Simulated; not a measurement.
# CaAl₂SiO₆, one structure, two calculations

Cell: a Materials Project structure (computed, not necessarily an observed phase).

```cif
data_CaAl2SiO6
_symmetry_space_group_name_H-M 'Cc'
_symmetry_Int_Tables_number 9
_cell_length_a 9.7516
_cell_length_b 8.7187
_cell_length_c 5.3247
_cell_angle_alpha 90.000
_cell_angle_beta 106.029
_cell_angle_gamma 90.000
loop_
_atom_site_label
_atom_site_type_symbol
_atom_site_symmetry_multiplicity
_atom_site_Wyckoff_symbol
_atom_site_fract_x
_atom_site_fract_y
_atom_site_fract_z
Ca Ca 4 a 0.4900 0.1866 0.2409
Al3 Al 4 a 0.2888 0.9017 0.2085
Al5 Al 4 a 0.5008 0.5903 0.2613
Si Si 4 a 0.7147 0.9041 0.2837
O9 O 4 a 0.0985 0.9266 0.1229
O10 O 4 a 0.3658 0.7237 0.3201
O11 O 4 a 0.3646 0.9748 0.9724
O12 O 4 a 0.8895 0.9104 0.3750
O13 O 4 a 0.6327 0.7431 0.2025
O14 O 4 a 0.6546 0.9886 0.5130
```

One atom of each set is listed; the run and its k-mesh use a cell of 20 atoms with edges of 6.54, 6.54, 5.32 Å.

First run. Computed with an electronic-structure code: DFT, PBE, plane waves and PAW, scalar-relativistic, 420 eV cutoff, Γ-centred 4×4×5 k-points, Fermi–Dirac smearing 0.02 eV.

| site | V_zz (10²¹ V/m²) | η |
| --- | --- | --- |
| Ca | 3.83 | 0.44 |
| Al3 | -1.13 | 0.97 |
| Al5 | -2.24 | 0.82 |
| Si | -3.96 | 0.29 |
| O9 | -3.93 | 0.44 |
| O10 | 4.68 | 0.25 |
| O11 | 2.03 | 0.78 |
| O12 | 5.80 | 0.54 |
| O13 | 7.33 | 0.25 |
| O14 | 8.95 | 0.15 |

Second run. The same atoms and settings, except that the cutoff is 300 eV.

(1) What does the second run give?

## Answers

(1) 

```json
{"site": "Ca", "V_zz": "3.83", "η": "0.44", "change of V_zz": "0.00"}
{"site": "Al3", "V_zz": "-1.13", "η": "0.96", "change of V_zz": "0.00"}
{"site": "Al5", "V_zz": "-2.23", "η": "0.82", "change of V_zz": "+0.01"}
{"site": "Si", "V_zz": "-4.00", "η": "0.29", "change of V_zz": "-0.04"}
{"site": "O9", "V_zz": "-3.71", "η": "0.44", "change of V_zz": "+0.22"}
{"site": "O10", "V_zz": "4.40", "η": "0.26", "change of V_zz": "-0.28"}
{"site": "O11", "V_zz": "1.88", "η": "0.79", "change of V_zz": "-0.15"}
{"site": "O12", "V_zz": "5.54", "η": "0.55", "change of V_zz": "-0.26"}
{"site": "O13", "V_zz": "7.03", "η": "0.24", "change of V_zz": "-0.30"}
{"site": "O14", "V_zz": "8.49", "η": "0.15", "change of V_zz": "-0.46"}
```

The largest change of V_zz is on O14, from 8.95 to 8.49. In per cent, |V_zz| changes by 0 on Ca, -1 to 0 on Al, +1 on Si, -7 to -4 on O (all sites that start above 0.5).

Of two timed runs behind this (inputs of 20 atoms), the shorter needed 42 s of wall time and the longer 53 s, on one thread of Intel Xeon Platinum 8259CL (Skylake/Cascade Lake). Launch command: `dft run input.yaml --threads 1 --pin off --max-ram 2560MiB --backend cpu --events-out ev --progress --plain --runs-dir out`. The hosts were shared with other jobs. The program was a development build.
